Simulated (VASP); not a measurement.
A run of VASP 6.6.1:

Contents of INCAR:

```
SYSTEM = HfS2
  ALGO = Normal
  EDIFF = 1E-6
  ENCUT = 520
  GGA = PE
  ISIF = 2
  ISMEAR = 0
  LASPH = .TRUE.
  LCHARG = .TRUE.
  LELF = .TRUE.
  LREAL = .FALSE.
  LVHAR = .TRUE.
  LWAVE = .FALSE.
  NBANDS = 18
  NELM = 100
  PREC = Accurate
  SIGMA = 0.014
```

Contents of KPOINTS:

```
k-points
0
G
  8 8 5
  0 0 0
```

The input POSCAR:

```
HfS2
1.0
    3.6396641800      0.0000000000      0.0000000000
   -1.8198320900      3.1520416411      0.0000000000
    0.0000000000      0.0000000000      6.0555624700
Hf S
1 2
Direct
    0.0000000000      0.0000000000      0.0000000000
    0.3333333333      0.6666666667      0.2360479500
    0.6666666667      0.3333333333      0.7639520500
```

Potentials or basis: VASP PAW PBE potentials, release 64 (Hf_pv, S).

Run with:

```sh
$ cat potpaw_PBE.64/Hf_pv/POTCAR potpaw_PBE.64/S/POTCAR > POTCAR
$ mpirun -np 1 vasp_std > vasp.out
```

Hardware: 1 thread of Intel(R) Xeon(R) 6975P-C (Granite Rapids) (shared host).

Q: Estimate the wall time of this run.

A: Wall time 27 s on 1 thread of Intel(R) Xeon(R) 6975P-C (Granite Rapids), with other jobs on the host, peak memory 0.2 GiB. Counts: scf iterations 14, k points 40.
